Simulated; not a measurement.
# CuO (P1): further runs, part 3 of 3

## (5) Band structure, LDA+U (a zone-boundary wave of random shape, sigma 0.4 Å)

Contents of input.yaml:

```yaml
crystal:
  lattice:
    - [2.34185, -1.7113, 0.0]
    - [-1.49182, -1.7113, -5.05787]
    - [2.34185, 5.1339, 0.0]
  atoms:
    - { symbol: Cu, position: [0.32132716, 0.95657656, 0.29054178] }
    - { symbol: Cu, position: [0.67867284, 0.04342344, 0.70945822] }
    - { symbol: Cu, position: [0.3225567, 0.52186451, 0.68364633] }
    - { symbol: Cu, position: [0.6774433, 0.47813549, 0.31635367] }
    - { symbol: O, position: [0.41767164, 0.70732048, 0.00989985] }
    - { symbol: O, position: [0.41392836, 0.79267952, 0.65850015] }
    - { symbol: O, position: [0.22493959, 0.34816805, 0.07342398] }
    - { symbol: O, position: [0.94346041, 0.15183195, 0.25817602] }
hamiltonian:
  xc: lda
  pseudopotentials: { kind: paw }
  hubbard: { sites: [{ species: Cu, l: d, u_eff: 6.0 }] }
kpoints:
  mp_grid: { grid: [9, 5, 5] }
  band_path:
    path:
      - [[0.5, 0.0, 0.0], [0.0, 0.0, 0.0], [0.0, -0.5, 0.0]]
      - [[0.5, -0.5, 0.0], [0.0, 0.0, 0.0], [0.0, 0.5, -0.5]]
      - [[0.5, 0.5, -0.5], [0.0, 0.0, 0.0], [0.0, 0.0, -0.5]]
      - [[0.5, 0.0, -0.5], [0.0, 0.0, 0.0]]
    npoints: 10
scf:
  occupations: { method: fermi_dirac, width: 0.05 }
  n_extra_bands: 20
output:
  forces: true
  stress: true
  eigenvalues: true
  fatbands: false
  write_density: true
  write_potential: true
  elf: true
  volumetric_format: npy
```

Potentials or basis: built-in PAW.

Run with:

```sh
$ dft run input.yaml --threads 4 --pin off --max-ram 11264MiB --backend cpu --events-out ev --progress --plain --runs-dir out
```

Output:

```text
Warning: RAYON_NUM_THREADS=4 ignored (pool sized by the plan → 4); use --threads N
Cu: projections on atomic orbitals take those of the free atom [Ne] 3s2 3p6 3d10 4s1, of charge +0.00 (hamiltonian.pseudopotentials.projection_atoms); the dataset's partial waves leave at most 2.0e-6 of an orbital's norm unspanned inside its sphere
O: projections on atomic orbitals take those of the free atom [He] 2s2 2p4, of charge +0.00 (hamiltonian.pseudopotentials.projection_atoms); the dataset's partial waves leave at most 1.9e-8 of an orbital's norm unspanned inside its sphere
scf.n_extra_bands = 20 over 50 filled bands (N_el = 100.0): the run solves 70 bands
Engine: dft, aarch64-unknown-linux-gnu
Pseudopotentials: kind: paw
Pseudopotential: Cu, paw, valence charge 19, recommended cutoff 420 eV (normal), Cu.paw
Pseudopotential: O, paw, valence charge 6, recommended cutoff 420 eV (normal), O.paw
Functional definition: SPW92
  exchange = slater_x
  correlation = pw_c
Crystal: 8 atoms, lattice volume = 81.080 Å³
Basis set: ecut = 420 eV, 1587 PW (Γ)
Bands: 70, of which v1, the nominal top of the filled ones, is band 50 counted from 1 (49 counted from 0)
Symmetry: 1 space group operations
Space group: P1 (ITA 1), of the structure as read, at distance tolerance 4.3e-5 Å
k-points: 113 of 225 (time reversal used)
Non-local potential: Cu, projectors of the file, l = 0: 3, l = 1: 2, l = 2: 3, l = 3: 1
Non-local potential: O, projectors of the file, l = 0: 2, l = 1: 2, l = 2: 1
PAW form: soft (Blöchl's): semilocal exchange-correlation on the pseudo side does not see the compensation charge
PAW frozen core: Cu, regenerated for the run's functional, and the local potential with it (the file was generated under x = pbe(κ = 0.804, μ = 0.2195149727645171), c = pbe(β = 0.06672455060314922))
PAW frozen core: O, regenerated for the run's functional, and the local potential with it (the file was generated under x = pbe(κ = 0.804, μ = 0.2195149727645171), c = pbe(β = 0.06672455060314922))
PAW one-centre angular grid: Cu, 590 points (default); XC on 64 Gauss nodes
PAW one-centre angular grid: O, 110 points (default); XC on 64 Gauss nodes
Initial density: superposition of atomic densities (chi_scale 0.1, normalization cell, long waves of neutral atoms under a Hubbard term (reshape's long-wave potential 0.33 eV rms, cloud 1.98 Å wide))
Initial wavefunctions: pseudopotential atomic-orbital guess
Functional: x = slater, c = lda
SCF iter   1: F=—  HF=-28424.560326 eV  |F-HF|=—  |Δ(HF+E_count)|=         —  Δρ=1.28e-1  dr2=1.78e1  ethr=3.10e-3  ⟨swp⟩=5.7  Hψ=28526  notcnv=0  defer=167
preconditioner: auto → LDOS  [metal: Δε(μ)=0.010 eV  Ē_g=17.562 eV  σ=0.050 eV  W_gap=0.05  n_scr=34 (ndim 8)  ℏωp=34.0 eV  f_vac=0.012  D(μ)=4.10/eV (n_scr^D=38)  β→1.0]
SCF iter   2: F=—  HF=-28428.040330 eV  |F-HF|=—  |Δ(HF+E_count)|=    3.48e0  Δρ=2.90e-1  dr2=4.74e1  ethr=3.10e-3  ⟨swp⟩=3.2  Hψ=16294  notcnv=0  defer=1434  recentre
SCF iter   3: F=—  HF=-28423.738268 eV  |F-HF|=—  |Δ(HF+E_count)|=    4.30e0  Δρ=9.49e-2  dr2=9.01e0  ethr=3.10e-3  ⟨swp⟩=3.0  Hψ=16269  notcnv=0  defer=1393
SCF iter   4: F=—  HF=-28422.817627 eV  |F-HF|=—  |Δ(HF+E_count)|=   9.21e-1  Δρ=5.50e-2  dr2=2.74e0  ethr=3.10e-3  ⟨swp⟩=2.0  Hψ=9924  notcnv=0  defer=1420
[... 17 lines left out ...]
SCF iter  22: F=-28422.516423 eV  HF=-28422.516423 eV  |F-HF|=1.24e-8  |Δ(HF+E_count)|=   2.28e-8  Δρ=5.89e-6  dr2=1.51e-8  ethr=1.00e-10  ⟨swp⟩=12.8  Hψ=55561  notcnv=0
SCF 1 converged in 22 iterations: F = -28422.516423 eV  dr2 = 1.51e-8
NSCF: frozen V_eff on 74 k-points
SCF converged after 22 iterations
Free energy (F): -28422.516423 eV
Harris-Foulkes:  -28422.516423 eV  (|F-HF|=1.24e-8)
Internal energy: -28422.482553 eV  (E = F + TS)
E sigma→0 (E₀):  -28422.499488 eV
Entropy (-TS):   -0.033869 eV (-4.234 meV/atom)
Fermi energy:    11.007115 eV
--- Per-component energies (eV) ---
  E_band       = -1846.231619
  E_kinetic    = 1902.664894
  E_local      = -20471.034962  (includes V_loc(G=0)·N_el)
  E_nonlocal   = 1814.120267
  E_hartree    = 8911.639767
  E_xc         = -642.739017
  E_vxc        = -830.363827  (∫ρ·V_xc dr)
  E_hubbard    = 4.565807  (on-site DFT+U / exact-exchange correction)
  E_vhub       = -105.805954  (the Hubbard potential's part of the band-sum identity)
  E_paw        = -6975.881464  (= ΣΔE_a)
  E_vpaw       = -1979.111157  (= ΣTr[D̂ρ^β])
  E_aug_tail   = 0.010687  (compensation charges beyond the density's cutoff)
  E_ewald      = -12968.014858
  E_core_change = 2.186326  (= ΣΔE_core)
  E_smearing   = -0.033869  (= −TS)
  E_closure    = -0.000000  (closes the sum)
  Σ components = -28422.516423   (vs F -28422.516423, Δ=0.00e0)
--- Forces (eV/Å), atoms counted from 1 ---
  atom   1  Cu     3.63511670    -0.36286454     2.57730888
  atom   2  Cu     5.18441396    -5.38747613   -14.07686936
  atom   3  Cu     0.15881297     1.95947169     8.03765880
  atom   4  Cu     5.34821274     0.20170269    -3.16447526
  atom   5  O      1.95489101     1.90391297     1.19546524
  atom   6  O     -5.56930344     1.82837625     6.85619588
  atom   7  O     -6.90189081    -1.45324131     2.51299174
  atom   8  O     -3.81021920     1.31005208    -3.93826591
  max |Σ_I F_I| component: 6.63e-5 eV/Å
--- Stress (GPa, compression-positive) ---
       37.247471       1.448671      -3.008117
        1.448675      25.770731      17.826610
       -3.008119      17.826606      66.712502
  P = ⅓ Tr σ = 43.2436 GPa (432.436 kbar)
--- Band table (eV; the first three rows and the last of 113) ---
  k-point 0: bands = ["-100.2778", "-99.6920", "-99.5180", "-99.4365", "-58.3801", "-58.1969", "-57.8415", "-57.8213", "-57.8204", "-57.6085", "-57.5255", "-57.2994", "-57.2637", "-57.2308", "-57.0811", "-57.0457", "-9.1022", "-8.4572", "-6.9919", "-6.5424", "2.1567", "2.9647", "3.2601", "3.8827", "3.9864", "4.1906", "4.4336", "4.7957", "5.1882", "5.4309", "5.6450", "5.7702", "5.8610", "6.0723", "6.2752", "6.4179", "6.7019", "6.8890", "7.0946", "7.2638", "7.5331", "7.9592", "8.2483", "9.0492", "9.3743", "10.0505", "10.2767", "10.4934", "10.7240", "11.1041", "11.1856", "11.5730", "11.7452", "15.7940", "16.2073", "18.3719", "19.7957", "20.9878", "21.2424", "24.4612", "24.5940", "25.3357", "26.5141", "26.6424", "27.5851", "28.3579", "29.2339", "29.4886", "30.1499", "30.5990"]
  k-point 1: bands = ["-100.2776", "-99.6919", "-99.5178", "-99.4363", "-58.3801", "-58.1969", "-57.8415", "-57.8213", "-57.8204", "-57.6085", "-57.5255", "-57.2995", "-57.2637", "-57.2309", "-57.0811", "-57.0457", "-9.0555", "-8.4970", "-7.0162", "-6.5342", "2.1679", "2.8963", "3.3155", "3.7724", "3.9708", "4.2788", "4.4914", "4.9186", "5.1812", "5.3926", "5.6170", "5.7780", "5.8843", "6.0823", "6.2802", "6.4688", "6.7309", "6.9024", "7.0583", "7.2332", "7.4802", "8.0571", "8.2840", "8.8273", "9.2308", "10.0681", "10.1836", "10.5050", "10.7106", "10.9622", "11.2147", "11.6524", "12.1159", "15.6432", "16.1523", "18.2704", "19.9175", "20.7134", "21.9963", "23.9195", "24.3994", "25.4404", "26.1703", "27.1769", "27.6735", "28.4921", "28.7203", "29.5305", "30.0583", "30.4430"]
  k-point 2: bands = ["-100.2774", "-99.6916", "-99.5175", "-99.4361", "-58.3802", "-58.1969", "-57.8415", "-57.8213", "-57.8205", "-57.6086", "-57.5255", "-57.2995", "-57.2639", "-57.2309", "-57.0811", "-57.0458", "-8.9589", "-8.5825", "-7.0525", "-6.5236", "2.1843", "2.8347", "3.3360", "3.5963", "4.0847", "4.4033", "4.5096", "5.0077", "5.1902", "5.3758", "5.6361", "5.7768", "5.9087", "6.1639", "6.3606", "6.5108", "6.7559", "6.8616", "7.0054", "7.1473", "7.4450", "8.0890", "8.3296", "8.5433", "9.0996", "9.9991", "10.1376", "10.4947", "10.6636", "10.7592", "11.2734", "11.7908", "12.8084", "15.0495", "16.1824", "18.1381", "20.0817", "20.9432", "22.5414", "23.6790", "24.0738", "24.9131", "26.1993", "27.1323", "27.6435", "28.5740", "29.0516", "29.4894", "30.1055", "30.5108"]
  k-point 112: bands = ["-100.2774", "-99.6909", "-99.5168", "-99.4363", "-58.3794", "-58.1961", "-57.8437", "-57.8337", "-57.8269", "-57.6126", "-57.5244", "-57.3062", "-57.2638", "-57.2301", "-57.0901", "-57.0533", "-8.6520", "-7.9871", "-6.9973", "-6.3182", "2.1534", "3.0229", "3.2364", "3.3990", "3.6359", "4.0202", "4.4414", "4.9993", "5.1982", "5.3363", "5.4299", "5.8333", "5.9957", "6.1934", "6.4247", "6.8295", "6.9255", "7.1815", "7.2919", "7.3412", "7.6604", "7.9007", "8.1993", "8.6619", "9.0063", "9.3711", "9.7199", "9.9876", "10.3932", "10.8280", "11.2736", "11.6024", "13.9339", "15.6163", "16.5418", "17.6426", "19.3711", "19.5804", "21.0608", "22.1095", "22.4569", "23.7957", "24.5184", "26.2510", "26.5243", "27.4691", "27.6862", "28.5796", "29.4653", "29.9743"]
Occupation matrices written to <dir>
```

It took 51 s on 4 threads of Arm Neoverse V2, shared host; peak memory 1 GiB.

What came out:

```
Free energy            : -28422.5164 eV
Pressure               : 43.2 GPa
Largest force          : 15.939 eV/Å
Band gap on the k mesh : none (metal or under the smearing width)
```

Forces in eV/Å, atoms in the order of the input:
```
Cu    3.635  -0.363   2.577
Cu    5.184  -5.387 -14.077
Cu    0.159   1.959   8.038
Cu    5.348   0.202  -3.164
O     1.955   1.904   1.195
O    -5.569   1.828   6.856
O    -6.902  -1.453   2.513
O    -3.810   1.310  -3.938
```

Levels at the corners of the path, in eV from the Fermi level:
```
point  band 48  band 49  band 50  band 51  band 52  band 53
    X    -0.74    -0.71    -0.35    -0.02     0.77     3.28
    Γ    -0.51    -0.28     0.10     0.18     0.57     0.74
    Y    -0.50    -0.40     0.11     0.39     0.63     1.72
    L    -0.85    -0.65    -0.19     0.48     0.83     3.07
    Γ    -0.51    -0.28     0.10     0.18     0.57     0.74
    Z    -0.83    -0.59    -0.39    -0.06     0.61     2.00
    N    -1.09    -0.70    -0.35     0.06     0.57     3.43
    Γ    -0.51    -0.28     0.10     0.18     0.57     0.74
    M    -0.52    -0.36    -0.25     0.27     0.80     1.96
    R    -1.09    -0.48    -0.44    -0.10     0.44     2.85
    Γ    -0.51    -0.28     0.10     0.18     0.57     0.74
```

Eigenvalues of the final occupation matrices:
```csv
site,spin,trace,eigenvalues
site 1,1,4.77,0.89 0.94 0.97 0.98 0.99
site 2,1,4.82,0.88 0.97 0.98 0.99 1.00
site 3,1,4.77,0.82 0.97 0.99 0.99 0.99
site 4,1,4.80,0.87 0.97 0.97 0.99 0.99
```

Caveat: the pressure on the cell as given is tens of GPa; the pressure holds a Pulay correction of +0.9 GPa for the finite cutoff; the run has no spin polarisation; U without spin polarisation on a metal has little footing; the PAW data sets come from PBE, with cores solved anew for the run's functional, which leaves a small shift of forces and pressure; forces of over 1 eV/Å show positions far from the minimum, so gaps and moduli don't describe the material at rest.

## (6) Band structure, LDA+U (a zone-boundary wave of random shape, sigma 0.4 Å)

input.yaml, as its differences from that of step 5:

```diff
@@ -17,3 +17,3 @@
   pseudopotentials: { kind: paw }
-  hubbard: { sites: [{ species: Cu, l: d, u_eff: 6.0 }] }
+  hubbard: { sites: [{ species: Cu, l: d, u_eff: 8.0 }] }
 kpoints:
@@ -35,5 +35 @@
   fatbands: false
-  write_density: true
-  write_potential: true
-  elf: true
-  volumetric_format: npy
```

Potentials or basis: built-in PAW.

Run with:

```sh
$ dft run input.yaml --threads 4 --pin off --max-ram 11264MiB --backend cpu --events-out ev --progress --plain --runs-dir out
```

Run time: 50 s. Hardware: 4 threads of Arm Neoverse V2, shared host; peak memory 0.87 GiB.

The run converged. Its results:

```yaml
Free_energy: -28421.0688 eV
Pressure: 44.9 GPa
Largest_force: 16.309 eV/Å
Band_gap_on_the_k_mesh: none (metal or under the smearing width)
```

Forces in eV/Å, atoms in the order of the input:
```
Cu    3.868  -0.167   2.636
Cu    5.276  -5.571 -14.391
Cu    0.072   1.909   8.309
Cu    5.595   0.319  -3.437
O     2.017   1.851   1.337
O    -5.673   1.995   7.070
O    -7.185  -1.478   2.627
O    -3.968   1.142  -4.151
```

Stress tensor (GPa, compression positive):
```
39.25  1.34 -3.42
 1.34 26.13 16.80
-3.42 16.80 69.22
```

Levels at the corners of the path, in eV from the Fermi level:
```csv
point,band 48,band 49,band 50,band 51,band 52,band 53
X,-0.76,-0.73,-0.35,0.01,0.77,3.48
Γ,-0.53,-0.27,0.11,0.17,0.65,0.79
Y,-0.50,-0.40,0.10,0.40,0.63,1.86
L,-0.88,-0.69,-0.22,0.52,0.81,3.29
Γ,-0.53,-0.27,0.11,0.17,0.65,0.79
Z,-0.85,-0.59,-0.40,-0.05,0.64,2.13
N,-1.11,-0.72,-0.34,0.05,0.59,3.64
Γ,-0.53,-0.27,0.11,0.17,0.65,0.79
M,-0.54,-0.36,-0.24,0.28,0.81,2.09
R,-1.15,-0.47,-0.46,-0.11,0.47,3.06
Γ,-0.53,-0.27,0.11,0.17,0.65,0.79
```

Eigenvalues of the final occupation matrices:
| site | spin | trace | eigenvalues |
| --- | --- | --- | --- |
| site 1 | 1 | 4.80 | 0.90 0.95 0.97 0.98 0.99 |
| site 2 | 1 | 4.84 | 0.90 0.97 0.98 0.99 1.00 |
| site 3 | 1 | 4.78 | 0.83 0.98 0.99 0.99 0.99 |
| site 4 | 1 | 4.82 | 0.88 0.97 0.98 0.99 1.00 |

Caveat: the pressure on the cell as given is tens of GPa; the pressure holds a Pulay correction of +0.9 GPa for the finite cutoff; the run has no spin polarisation; U without spin polarisation on a metal has little footing; the PAW data sets come from PBE, with cores solved anew for the run's functional, which leaves a small shift of forces and pressure; forces of over 1 eV/Å show positions far from the minimum, so gaps and moduli don't describe the material at rest.

## (7) The runs side by side

| U | gap on the mesh (eV) | pressure (GPa) | largest force (eV/Å) |
| --- | --- | --- | --- |
| Cu d U = 3 eV | none | 41.1 | 15.40 |
| Cu d U = 4 eV | none | 41.8 | 15.58 |
| Cu d U = 5 eV | none | 42.5 | 15.76 |
| Cu d U = 6 eV | none | 43.2 | 15.94 |
| Cu d U = 8 eV | none | 44.9 | 16.31 |

Alike in all rows: task band structure; level LDA+U; potentials or basis built-in PAW; no spin polarisation; cell a zone-boundary wave of random shape, sigma 0.4 Å; k mesh 9 × 5 × 5; cutoff (eV) 420; smearing fermi-dirac 0.05 eV.

Caveats: the pressure on the cell as given is tens of GPa; the run has no spin polarisation; U without spin polarisation on a metal has little footing; the PAW data sets come from PBE, with cores solved anew for the run's functional, which leaves a small shift of forces and pressure; forces of over 1 eV/Å show positions far from the minimum, so gaps and moduli don't describe the material at rest.

Absolute energies hang on the potentials; compare differences alone.
